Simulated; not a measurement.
# Fe (P-1): notebook

One crystal, Fe, is run at these levels: PBE; tasks: single point.

All numbers are computed with an electronic-structure code; they aren't measurements. Logs are shortened: lines on timing, memory, paths and dates and some standing lists are left out, and cuts for length are marked.

**1. The cell of the first run**

The typed cell holds 1 atom: a = 2.482 Å, b = 2.514 Å, c = 2.525 Å, α = 60.17°, β = 60.18°, γ = 58.97°.

This isn't the form of Fe at room conditions, which is bcc.

**2. Single point, PBE, collinear spin, random start (cell sheared at random, sigma 0.01, atoms nudged by 0.01 Å)**

The input, input.yaml:

```yaml
crystal:
  lattice:
    - [0.02466418, 1.74031518, 1.7688144]
    - [1.76939145, 0.00757973, 1.78589885]
    - [1.79126234, 1.77927053, -0.01429116]
  atoms:
    - { symbol: Fe, position: [0.0, 0.0, 0.0], spin: -2.74 }
hamiltonian:
  xc: pbe
  pseudopotentials: { kind: paw }
magnetization:
  spin_polarized: true
kpoints:
  mp_grid: { grid: [13, 13, 13] }
scf:
  occupations: { method: fermi_dirac, width: 0.05 }
output:
  forces: true
  stress: true
  eigenvalues: true
```

Potentials or basis: built-in PAW.

The run is started by

```console
dft run input.yaml --threads 2 --pin off --max-ram 5632MiB --backend cpu --events-out ev --progress --plain --runs-dir out
```

Log:

```text
Warning: RAYON_NUM_THREADS=2 ignored (pool sized by the plan → 2); use --threads N
Engine: dft, x86_64-unknown-linux-gnu
Pseudopotentials: kind: paw
Pseudopotential: Fe, paw, valence charge 16, recommended cutoff 420 eV (normal), Fe.paw
Functional definition: PBE
  parameter kappa = 0.804
  parameter beta = 0.06672455060314922
  exchange = pbe_x(kappa = kappa, mu = beta*pi^2/3)
  correlation = pbe_c(beta = beta)
Crystal: 1 atoms, lattice volume = 11.078 Å³
Basis set: ecut = 420 eV, 205 PW (Γ), exchange–correlation on 36×36×36 points (8 copies of the dense FFT grid, shifted against one another)
Bands: 14, of which v1, the nominal top of the filled ones, is band 8 counted from 1 (7 counted from 0)
Symmetry: 2 space group operations
Space group: P-1 (ITA 2), of the structure as read, at distance tolerance 2.2e-5 Å
Magnetic group: BNS 2.4 (UNI 4), of the structure as read, at distance tolerance 2.2e-5 Å
k-points: 1099 of 2197
Non-local potential: Fe, projectors of the file, l = 0: 3, l = 1: 2, l = 2: 3, l = 3: 1
PAW form: soft (Blöchl's): semilocal exchange-correlation on the pseudo side does not see the compensation charge
PAW one-centre angular grid: Fe, 590 points (default); XC on 64 Gauss nodes
Initial density: superposition of atomic densities (chi_scale 0.1, normalization cell)
Starting moments: Σ|m| = 2.74 μB on 1 of 1 site
Initial wavefunctions: pseudopotential atomic-orbital guess
Functional: x = pbe(κ = 0.804, μ = 0.2195149727645171), c = pbe(β = 0.06672455060314922)
SCF iter   1: F=—  HF=-4481.128073 eV  |F-HF|=—  |Δ(HF+E_count)|=         —  Δρ=2.71e-1 (↑1.11e-1 ↓2.71e-1)  dr2=2.41e0  dr2_m=3.50e0  M=-0.995 μB ∫|m|=1.008 μB  β_m=0.30  ethr=3.10e-3  ⟨swp⟩=4.8  Hψ=146109  notcnv=0
Mixer restart at iter 1: flushing history
preconditioner: auto → none  [metal: Δε(μ)=0.002 eV  Ē_g=14.464 eV  σ=0.050 eV  W_gap=0.01  n_scr=0 (ndim 8)  ℏωp=31.6 eV  f_vac=0.000  D(μ)=1.66/eV (n_scr^D=26)]
SCF iter   2: F=—  HF=-4479.694856 eV  |F-HF|=—  |Δ(HF+E_count)|=    1.43e0  Δρ=1.15e-1 (↑5.19e-2 ↓1.15e-1)  dr2=2.82e-1  dr2_m=6.80e-1  M=-2.552 μB ∫|m|=2.590 μB  β_m=0.26  ethr=3.10e-3  ⟨swp⟩=3.5  Hψ=79166  notcnv=0  defer=1585
SCF iter   3: F=—  HF=-4479.887112 eV  |F-HF|=—  |Δ(HF+E_count)|=   1.92e-1  Δρ=5.42e-2 (↑5.13e-2 ↓5.42e-2)  dr2=6.06e-3  dr2_m=2.81e-1  M=-1.684 μB ∫|m|=1.722 μB  β_m=0.37  ethr=1.76e-3  ⟨swp⟩=2.6  Hψ=53659  notcnv=0  defer=1844
SCF iter   4: F=—  HF=-4480.333163 eV  |F-HF|=—  |Δ(HF+E_count)|=         —  Δρ=1.56e-1 (↑1.01e-1 ↓1.56e-1)  dr2=2.59e-1  dr2_m=1.66e0  M=-1.037 μB ∫|m|=1.061 μB  β_m=1.00  ethr=3.79e-5  ⟨swp⟩=2.5  Hψ=64465  notcnv=0  defer=1867
Mixer restart at iter 4: flushing history
SCF iter   5: F=—  HF=-4481.749078 eV  |F-HF|=—  |Δ(HF+E_count)|=    1.42e0  Δρ=3.22e-1 (↑1.01e-1 ↓3.22e-1)  dr2=3.99e0  dr2_m=4.32e0  M=-2.525 μB ∫|m|=2.585 μB  β_m=0.37  ethr=3.13e-4  ⟨swp⟩=3.5  Hψ=80803  notcnv=0  defer=1683
SCF iter   6: F=—  HF=-4480.697953 eV  |F-HF|=—  |Δ(HF+E_count)|=    1.05e0  Δρ=1.28e-1 (↑2.77e-2 ↓1.28e-1)  dr2=8.44e-1  dr2_m=5.33e-1  M=-1.047 μB ∫|m|=1.094 μB  β_m=0.32  ethr=3.13e-4  ⟨swp⟩=3.8  Hψ=92984  notcnv=0  defer=1915
SCF iter   7: F=—  HF=-4480.343153 eV  |F-HF|=—  |Δ(HF+E_count)|=   3.55e-1  Δρ=3.98e-2 (↑2.12e-2 ↓3.98e-2)  dr2=2.22e-2  dr2_m=9.16e-2  M=-1.242 μB ∫|m|=1.299 μB  β_m=0.28  ethr=3.13e-4  ⟨swp⟩=3.0  Hψ=81874  notcnv=0  defer=1734
SCF iter   8: F=—  HF=-4480.324099 eV  |F-HF|=—  |Δ(HF+E_count)|=   1.91e-2  Δρ=1.89e-2 (↑1.70e-2 ↓1.89e-2)  dr2=1.17e-3  dr2_m=3.20e-2  M=-1.285 μB ∫|m|=1.343 μB  β_m=0.64  ethr=1.39e-4  ⟨swp⟩=2.6  Hψ=51758  notcnv=0  defer=1708
SCF iter   9: F=—  HF=-4480.330973 eV  |F-HF|=—  |Δ(HF+E_count)|=   6.87e-3  Δρ=7.04e-3 (↑6.29e-3 ↓7.04e-3)  dr2=6.77e-5  dr2_m=4.48e-3  M=-1.193 μB ∫|m|=1.250 μB  β_m=0.59  ethr=7.34e-6  ⟨swp⟩=2.0  Hψ=54434  notcnv=0  defer=1708
SCF iter  10: F=—  HF=-4480.330905 eV  |F-HF|=—  |Δ(HF+E_count)|=   6.76e-5  Δρ=5.02e-3 (↑4.43e-3 ↓5.02e-3)  dr2=2.77e-5  dr2_m=2.26e-3  M=-1.179 μB ∫|m|=1.236 μB  β_m=0.80  ethr=4.23e-7  ⟨swp⟩=2.3  Hψ=41986  notcnv=0  defer=1708
SCF iter  11: F=—  HF=-4480.330790 eV  |F-HF|=—  |Δ(HF+E_count)|=   1.15e-4  Δρ=2.64e-3 (↑2.09e-3 ↓2.64e-3)  dr2=2.22e-5  dr2_m=5.66e-4  M=-1.163 μB ∫|m|=1.218 μB  β_m=0.82  ethr=1.73e-7  ⟨swp⟩=2.1  Hψ=42811  notcnv=0  defer=1708
SCF iter  12: F=—  HF=-4480.330756 eV  |F-HF|=—  |Δ(HF+E_count)|=   3.42e-5  Δρ=1.57e-3 (↑1.25e-3 ↓1.57e-3)  dr2=7.56e-6  dr2_m=2.01e-4  M=-1.157 μB ∫|m|=1.212 μB  β_m=0.91  ethr=1.39e-7  ⟨swp⟩=1.5  Hψ=34843  notcnv=0  defer=1708
SCF iter  13: F=—  HF=-4480.330741 eV  |F-HF|=—  |Δ(HF+E_count)|=   1.43e-5  Δρ=6.43e-4 (↑5.23e-4 ↓6.43e-4)  dr2=1.10e-6  dr2_m=3.44e-5  M=-1.152 μB ∫|m|=1.207 μB  β_m=0.96  ethr=4.73e-8  ⟨swp⟩=1.9  Hψ=40768  notcnv=0  defer=1708
SCF iter  14: F=—  HF=-4480.330738 eV  |F-HF|=—  |Δ(HF+E_count)|=   2.78e-6  Δρ=3.51e-5 (↑1.75e-5 ↓3.51e-5)  dr2=1.68e-7  dr2_m=1.35e-8  M=-1.149 μB ∫|m|=1.203 μB  β_m=0.97  ethr=6.86e-9  ⟨swp⟩=2.4  Hψ=50100  notcnv=0  defer=1707
SCF iter  15: F=—  HF=-4480.330738 eV  |F-HF|=—  |Δ(HF+E_count)|=   1.04e-8  Δρ=1.06e-5 (↑6.89e-6 ↓1.06e-5)  dr2=1.86e-9  dr2_m=7.09e-9  M=-1.149 μB ∫|m|=1.203 μB  β_m=0.98  ethr=1.05e-9  ⟨swp⟩=2.0  Hψ=37036  notcnv=0  defer=1706
SCF iter  16: F=-4480.330738 eV  HF=-4480.330738 eV  |F-HF|=4.54e-10  |Δ(HF+E_count)|=  3.00e-10  Δρ=1.81e-6 (↑1.76e-6 ↓1.81e-6)  dr2=4.83e-10  dr2_m=1.15e-11  M=-1.149 μB ∫|m|=1.203 μB  ethr=1.16e-11  ⟨swp⟩=4.0  Hψ=110094  notcnv=0
SCF 1 converged in 16 iterations: F = -4480.330738 eV  dr2 = 4.83e-10
Initial density: read from a saved state, or passed on in memory by an earlier SCF of this step, an earlier step, the calling program or the single point that the run made first
Starting moments: Σ|m| = 2.74 μB on 1 of 1 site; this step starts from the density that it was given
Initial wavefunctions: those read from a saved state, or passed on in memory by an earlier step or the calling program
iter 1 solved again at ethr=3.02e-12 eV; its pass at ethr=6.25e-6 eV (dr2=4.83e-10 eV) is discarded
SCF iter   1: F=—  HF=-4480.330738 eV  |F-HF|=—  |Δ(HF+E_count)|=         —  Δρ=1.81e-6 (↑1.76e-6 ↓1.81e-6)  dr2=4.83e-10  dr2_m=1.15e-11  M=-1.149 μB ∫|m|=1.203 μB  ethr=3.02e-12  ⟨swp⟩=1.0  Hψ=211805  notcnv=0
preconditioner: auto → none  [metal: Δε(μ)=0.001 eV  Ē_g=15.004 eV  σ=0.050 eV  W_gap=0.00  n_scr=0 (ndim 8)  ℏωp=31.6 eV  f_vac=0.000  D(μ)=1.59/eV (n_scr^D=24)]
SCF iter   2: F=—  HF=-4480.424118 eV  |F-HF|=—  |Δ(HF+E_count)|=   9.34e-2  Δρ=7.93e-2 (↑1.83e-2 ↓7.93e-2)  dr2=5.82e-1  dr2_m=1.20e-1  M=-2.307 μB ∫|m|=2.402 μB  ethr=6.25e-6  ⟨swp⟩=1.2  Hψ=219151  notcnv=0
SCF iter   3: F=—  HF=-4480.301076 eV  |F-HF|=—  |Δ(HF+E_count)|=   1.23e-1  Δρ=9.19e-3 (↑9.19e-3 ↓2.70e-3)  dr2=4.17e-3  dr2_m=2.69e-3  M=-2.108 μB ∫|m|=2.195 μB  ethr=6.25e-6  ⟨swp⟩=1.0  Hψ=111758  notcnv=0
SCF iter   4: F=—  HF=-4480.330382 eV  |F-HF|=—  |Δ(HF+E_count)|=   2.93e-2  Δρ=1.69e-3 (↑1.69e-3 ↓1.58e-3)  dr2=1.13e-6  dr2_m=2.70e-4  M=-1.223 μB ∫|m|=1.283 μB  ethr=6.25e-6  ⟨swp⟩=1.0  Hψ=94534  notcnv=0
an SCF towards Hund's moment on open shells that bore less, with the run's symmetry operations kept, reached no lower state that the run goes on to. This is no proof of a minimum
SCF converged after 16 iterations
Magnetization: -1.1489 μB (7.4255 up, 8.5745 down)
Absolute magnetization: 1.2031 μB (∫|ρ↑−ρ↓|, with the PAW one-centre terms)
Spin contamination: 0.0217 ħ² per cell (⟨S²⟩ above its minimum at these occupations)
Per-site moments (μB) at R_I (Å): [(-1.1677507727231107, 1.0143422192305969)]
Free energy (F): -4480.330738 eV
Harris-Foulkes:  -4480.330738 eV  (|F-HF|=4.54e-10)
Internal energy: -4480.317779 eV  (E = F + TS)
E sigma→0 (E₀):  -4480.324259 eV
Entropy (-TS):   -0.012960 eV (-12.960 meV/atom)
Fermi energy:    19.125524 eV
--- Per-component energies (eV) ---
  E_band       = -204.895866
  E_kinetic    = 351.896918
  E_local      = -2030.519608  (includes V_loc(G=0)·N_el)
  E_nonlocal   = 215.572537
  E_hartree    = 853.491210
  E_xc         = -118.407768
  E_vxc        = -152.513854  (∫ρ·V_xc dr)
  E_paw        = -1364.508146  (= ΣΔE_a)
  E_vpaw       = -296.315917  (= ΣTr[D̂ρ^β])
  E_aug_tail   = 0.000795  (compensation charges beyond the density's cutoff)
  E_ewald      = -2387.843715
  E_smearing   = -0.012960  (= −TS)
  E_closure    = 0.000000  (closes the sum)
  Σ components = -4480.330738   (vs F -4480.330738, Δ=0.00e0)
--- Forces (eV/Å), atoms counted from 1 ---
  atom   1  Fe     0.00000000     0.00000000     0.00000000
  max |Σ_I F_I| component: 0.00e0 eV/Å
--- Stress (GPa, compression-positive) ---
       -9.268141      -3.822394      -0.028861
       -3.822387      -8.298376       2.383799
       -0.028858       2.383812     -10.948493
  P = ⅓ Tr σ = -9.5050 GPa (-95.050 kbar)
--- Band table (eV; the first three rows and the last of 2198) ---
  k-point 0 ↑: bands = ["-67.2304", "-33.0386", "-33.0284", "-33.0150", "10.5541", "17.8967", "17.9808", "18.2323", "19.8923", "20.0262", "40.8555", "45.6029", "46.0487", "47.0127"]
  k-point 1 ↑: bands = ["-67.2259", "-33.0517", "-33.0326", "-33.0306", "10.7851", "17.8163", "18.0313", "18.2917", "19.8708", "19.9994", "40.4158", "43.6505", "45.8853", "46.7764"]
  k-point 2 ↑: bands = ["-67.2135", "-33.1198", "-33.0458", "-33.0405", "11.4530", "17.6118", "18.1468", "18.4315", "19.8497", "19.9590", "38.1296", "42.3377", "45.5481", "46.3372"]
  k-point 1098 ↓: bands = ["-68.5152", "-34.8275", "-34.4813", "-34.4728", "14.5071", "16.7292", "16.9473", "18.3740", "19.4116", "20.6677", "26.6914", "38.8367", "42.0583", "42.4443"]
```

It took 26 s on 2 threads of AMD EPYC 9B45 (Zen 5), shared host; peak memory 1.3 GiB.

Results:

```yaml
Free_energy: -4480.3307 eV
Pressure: -9.5 GPa
Band_gap_on_the_k_mesh: none (metal or under the smearing width)
Net_moment: -1.15 μB per cell
Absolute_moment: 1.20 μB per cell
Site_moments: Fe -1.17 μB
```

Stress tensor (GPa, compression positive):
```
 -9.27  -3.82  -0.03
 -3.82  -8.30   2.38
 -0.03   2.38 -10.95
```

**3. Single point, PBE, collinear spin, ferromagnetic start (cell sheared at random, sigma 0.01, atoms nudged by 0.01 Å)**

Edit input.yaml of step 2 so:

```diff
@@ -6,3 +6,3 @@
   atoms:
-    - { symbol: Fe, position: [0.0, 0.0, 0.0], spin: -2.74 }
+    - { symbol: Fe, position: [0.0, 0.0, 0.0], spin: 4.5 }
 hamiltonian:
```

Potentials or basis: built-in PAW.

The run is started by

```console
dft run input.yaml --threads 2 --pin off --max-ram 5632MiB --backend cpu --events-out ev --progress --plain --runs-dir out
```

Log:

```text
Warning: where an SCF of this run starts from atoms to list the orders of its open shells, Fe (site 0, from 0) starts with 4.00 μB on its 3d shell, in the place of the 4.50 μB that the deck gives it: its open shells can hold no more by Hund's first rule. To start from spheres of the given moment, type scf.initial_density.shell_occupations: []
Warning: RAYON_NUM_THREADS=2 ignored (pool sized by the plan → 2); use --threads N
[... 8 set-up lines as earlier in the session ...]
Crystal: 1 atoms, lattice volume = 11.078 Å³
Basis set: ecut = 420 eV, 205 PW (Γ), exchange–correlation on 36×36×36 points (8 copies of the dense FFT grid, shifted against one another)
Bands: 15, of which v1, the nominal top of the filled ones, is band 8 counted from 1 (7 counted from 0)
[... 2 set-up lines as earlier in the session ...]
Magnetic group: BNS 2.4 (UNI 4), of the structure as read, at distance tolerance 2.2e-5 Å
k-points: 1099 of 2197
[... 4 set-up lines as earlier in the session ...]
Starting moments: Σ|m| = 4.5 μB on 1 of 1 site
[... 2 set-up lines as earlier in the session ...]
[... 34 lines left out ...]
Per-site moments (μB) at R_I (Å): [(1.1677917678070422, 1.0143422192305969)]
Free energy (F): -4480.330738 eV
Harris-Foulkes:  -4480.330738 eV  (|F-HF|=7.18e-10)
Internal energy: -4480.317778 eV  (E = F + TS)
E sigma→0 (E₀):  -4480.324258 eV
Entropy (-TS):   -0.012960 eV (-12.960 meV/atom)
Fermi energy:    19.125487 eV
--- Per-component energies (eV) ---
  E_band       = -204.896412
  E_kinetic    = 351.896867
  E_local      = -2030.521977  (includes V_loc(G=0)·N_el)
  E_nonlocal   = 215.573302
  E_hartree    = 853.493075
  E_xc         = -118.407660
  E_vxc        = -152.513711  (∫ρ·V_xc dr)
  E_paw        = -1364.508464  (= ΣΔE_a)
  E_vpaw       = -296.316220  (= ΣTr[D̂ρ^β])
  E_aug_tail   = 0.000795  (compensation charges beyond the density's cutoff)
  E_ewald      = -2387.843715
  E_smearing   = -0.012960  (= −TS)
  E_closure    = 0.000000  (closes the sum)
  Σ components = -4480.330738   (vs F -4480.330738, Δ=0.00e0)
--- Forces (eV/Å), atoms counted from 1 ---
  atom   1  Fe     0.00000000     0.00000000     0.00000000
  max |Σ_I F_I| component: 0.00e0 eV/Å
--- Stress (GPa, compression-positive) ---
       -9.267287      -3.822130      -0.028891
       -3.822122      -8.297591       2.383626
       -0.028884       2.383639     -10.947569
  P = ⅓ Tr σ = -9.5041 GPa (-95.041 kbar)
--- Band table (eV; the first three rows and the last of 2198) ---
  k-point 0 ↑: bands = ["-68.6076", "-34.4098", "-34.3871", "-34.3557", "10.4575", "17.1101", "17.1827", "17.3911", "18.1485", "18.2471", "41.0379", "45.3465", "45.8184", "46.7665", "48.7396"]
  k-point 1 ↑: bands = ["-68.6033", "-34.4342", "-34.3903", "-34.3592", "10.6875", "17.0397", "17.2280", "17.4452", "18.1350", "18.2275", "40.4817", "43.5228", "45.6306", "46.5071", "49.4998"]
  k-point 2 ↑: bands = ["-68.5913", "-34.5024", "-34.3991", "-34.3682", "11.3504", "16.8667", "17.2967", "17.5353", "18.1659", "18.2409", "37.9375", "42.4123", "45.2529", "46.0330", "49.6457"]
  k-point 1098 ↓: bands = ["-67.1339", "-33.5333", "-33.1255", "-33.0877", "15.0118", "18.0371", "18.2651", "18.8402", "20.6361", "21.4882", "27.3010", "38.8294", "42.3104", "42.7791", "47.6149"]
```

It took 27 s on 2 threads of AMD EPYC 9B45 (Zen 5), shared host; peak memory 1.4 GiB.

What came out:

```yaml
Free_energy: -4480.3307 eV
Pressure: -9.5 GPa
Band_gap_on_the_k_mesh: none (metal or under the smearing width)
Net_moment: 1.15 μB per cell
Absolute_moment: 1.20 μB per cell
Site_moments: Fe +1.17 μB
```

Caveat: the moment fell far below its start of 4.5 μB, so a state of higher moment may lie lower in energy.
